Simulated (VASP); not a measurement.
Runs of VASP 6.6.1 on RbIO3. All rows change the cell; the cell of one of them follows. The structure is trigonal, space group R3m (No. 160). The conventional cell has a = 6.280 Å, b = 6.280 Å, c = 8.102 Å, α = 90.00°, β = 90.00°, γ = 120.00°. Rb (site symmetry 3m) has 12 O at 3.12 to 3.43 Å as nearest neighbours. I (site symmetry 3m) is surrounded by 3 O at 1.81 Å. Around O (site symmetry m) lie 1 I at 1.81 Å. The cell comes from a database or a generator and needn't be the stable form of this composition.

| cell | gap on the mesh (eV) | pressure (GPa) | largest force (eV/Å) |
| --- | --- | --- | --- |
| strain -0.015 along x and y, +0.030 along z, atoms carried along | (c) | -1.6 | (b) |
| strain +0.015 along x and y, +0.030 along z, atoms carried along | 2.66 | -6.5 | 1.26 |
| strain +0.030 along x and y, +0.030 along z, atoms carried along | 2.63 | (a) | 1.90 |
| strain +0.030 along x and y, -0.015 along z, atoms carried along | 2.71 | -6.5 | 0.83 |

Alike in all rows: task single point; level LDA; potentials or basis VASP PAW LDA potentials, release 64 (Rb_sv, I, O); no spin polarisation; k mesh 6 × 6 × 6; cutoff (eV) 520; smearing gaussian 0.05 eV.

Task: Fill in the values left out.

Result: (a) -8.4; (b) 0.51; (c) 2.70.

Caveats: spin-orbit coupling is left out, which moves the levels of the heavy elements; forces of over 1 eV/Å show positions far from the minimum, so gaps and moduli don't describe the material at rest (some runs).

A k mesh can miss the band edges, and the runs leave out spin-orbit coupling on I, Rb.

Timing: 4 timed runs behind this (LDA single point; inputs of 5 atoms) needed 41 to 52 s of wall time each, on one MPI rank of AMD EPYC 9R45 (Zen 5). Launch command: `mpirun -np 1 vasp_std > vasp.out`. The hosts were shared, so the times are rough.
